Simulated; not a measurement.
# Cu$_{3}$Pt: a fit and a missing row

Cu$_{3}$Pt, Pm-3m, a = 3.666 Å. The structure is a COD entry; whether it is the stable form wasn't checked. The program: PBEsol, PAW, 420 eV, Γ-centred 12×12×12 mesh on 4 atoms, Gaussian smearing 0.10 eV; no spin polarisation. Symmetry fixes shape and atoms, so the cell is only scaled; pressure is positive in compression.

| V (Å³/atom) | P (GPa) |
| --- | --- |
| 11.583 | 14.46 |
| 11.953 | 6.59 |
| 12.322 | 0.03 |
| 12.692 | -5.44 |
| 13.062 | ? |

Take V0 = 12.322 Å³/atom, count pressures from its P0 = 0.03 GPa, fit the third-order Birch–Murnaghan form to the other rows, and predict the missing pressure.

With the Eulerian strain f = ½[(V0/V)^(2/3) − 1] and y = (P − P0)/[3f(1 + 2f)^(5/2)], the form is the line y = B0 + 1.5 B0 (B0′ − 4) f. Rows (f, y): 0.02105, 206.1; 0.01024, 203.0; -0.00977, 196.1. Means f = 0.007173, y = 201.73; Σ(Δf)² = 0.0004890, ΣΔfΔy = 0.1599; the slope is their ratio. y = 199.4 + 327.0 f GPa, so B0 = 199.4 GPa and B0′ = 4 + 2 × (327.0)/(3 × 199.4) = 5.09. At V = 13.062, f = -0.01907, y = 193.16 and P = -10.00 GPa. The run gave -9.98 GPa, so the fit is 0.02 GPa too low, a small miss on the scale of the series. The form still works here, 33 % of the fitted range beyond its end.

Spin–orbit coupling is left out, which can shift energies with elements as heavy as these.

Wall-clock times with 4 atoms in the input, where recorded: PBEsol single point (4 runs), 9.2 to 10 s each on one thread of Arm Neoverse V2; PBEsol cell relaxation, 60 s on one thread of Arm Neoverse V1. The times give a sense of scale, and aren't a controlled comparison. The hosts were shared with other jobs. The program was a development build.
